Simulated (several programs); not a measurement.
# What each method gives for WO3 (P4/nmm)

An 8-atom cell of WO3 started from a crystallographic database, relaxed with r2SCAN in the unnamed code, was computed with several methods. Space group P4/nmm (No. 129), tetragonal; conventional cell a = 5.300 Å, c = 3.969 Å, 13.94 Å³ an atom. W has 6 O at 1.74–2.23 Å; O has 2 W at 1.89 Å; O has 2 W at 1.74–2.23 Å. The values are computed, spin-unpolarised, and not measurements.

```yaml
crystal:
  lattice:
    - [5.30049, 0.00000, 0.00000]
    - [0.00000, 5.30049, 0.00000]
    - [0.00000, 0.00000, 3.96941]
  atoms:
    - { symbol: W, position: [0.50000, 0.00000, 0.93004] }
    - { symbol: W, position: [0.00000, 0.50000, 0.06996] }
    - { symbol: O, position: [0.25000, 0.75000, 0.00000] }
    - { symbol: O, position: [0.75000, 0.75000, 0.00000] }
    - { symbol: O, position: [0.75000, 0.25000, 0.00000] }
    - { symbol: O, position: [0.25000, 0.25000, 0.00000] }
    - { symbol: O, position: [0.50000, 0.00000, 0.49189] }
    - { symbol: O, position: [0.00000, 0.50000, 0.50811] }
```

Gaps and times are for a single point on this cell; volume and bulk modulus come from each method's own relaxation or energy curve at fixed shape, which is too stiff where a cell has free coordinates or axes. Times are rough, from shared hosts (Arm Neoverse N1; Arm Neoverse V1; NVIDIA H100 80GB HBM3), and each method has its own mesh and cell size. A double dagger marks a value from a curve with shape and coordinates held. A star marks a curve whose lowest point is an end point. PM6 (MOPAC), PM7 (MOPAC), GFN1-xTB (tblite), GFN2-xTB (tblite) treat a cluster of cells at its zone centre, which samples few k points: where these miss a band edge, the gap comes out too large for that reason alone. Gaps from k meshes are read at a limited set of points (mesh, symmetry points, PBE's band edges), so each method's own least gap may be somewhat smaller. xTB and the PM methods were fitted mostly to molecules, and can miss a solid's gap by electronvolts. Minimal bases can be far off for gaps. Times of the plane-wave ladder aren't listed, since it ran on unlike processors and cards. GLLB-SC's gap includes the derivative discontinuity. d marks a direct gap, i an indirect one (no mark: not told apart), a dash a value that wasn't computed or didn't pass its checks.

```
                              method              kind  gap (eV)  own volume (Å³/atom)  bulk modulus (GPa)  atoms computed  processor time
                              PBEsol         semilocal         –                 13.89                   –               8               –
light PBE (260 eV and a coarse mesh)  light plane-wave    0.57 i                     –                   –               8           1.9 s
                   GFN1-xTB (tblite)     tight binding      1.29                     –                   –         cluster               –
                         PM7 (MOPAC)    semi-empirical     10.81                     –                   –         cluster               –
                   GFN2-xTB (tblite)     tight binding      0.87               15.53*‡                66*‡         cluster               –
                      PBE/SZV (CP2K)       small basis    0.24 i                     –                   –               8               –
                                 PBE         semilocal    0.64 i                 14.33                220‡               8               –
                                 LDA         semilocal    0.52 i                 13.56                   –               8               –
                         PM6 (MOPAC)    semi-empirical      6.54                     –                   –         cluster               –
                              r2SCAN         semilocal    0.94 i                 13.94                243‡               8               –
                     PBE/DZVP (CP2K)       small basis    0.52 i                     –                   –               8               –
                      GLLB-SC (GPAW)   model potential      2.10                     –                   –               8               –
                             PBE+SOC         semilocal    0.60 i                     –                   –               8               –
                               HSE06            hybrid    1.74 i                     –                   –               8               –
                                PBE0            hybrid    2.47 i                     –                   –               8               –
                            DDH-PBE0            hybrid    1.75 i                     –                   –               8               –
                             r2SCAN0            hybrid    2.72 i                     –                   –               8               –
```

Against HSE06 (1.74 eV) and with closed or daggered gaps left aside, the nearest gap at the points sampled is that of DDH-PBE0 (+0.01 eV) and the farthest that of PM7 (MOPAC) (+9.07 eV). HSE06 is only a yardstick of convenience, and nearness to it can be luck.

Volumes against r2SCAN's: PBEsol -0.4 %, PBE +2.8 %, LDA -2.8 %.

Only the rows marked +SOC include spin-orbit coupling.
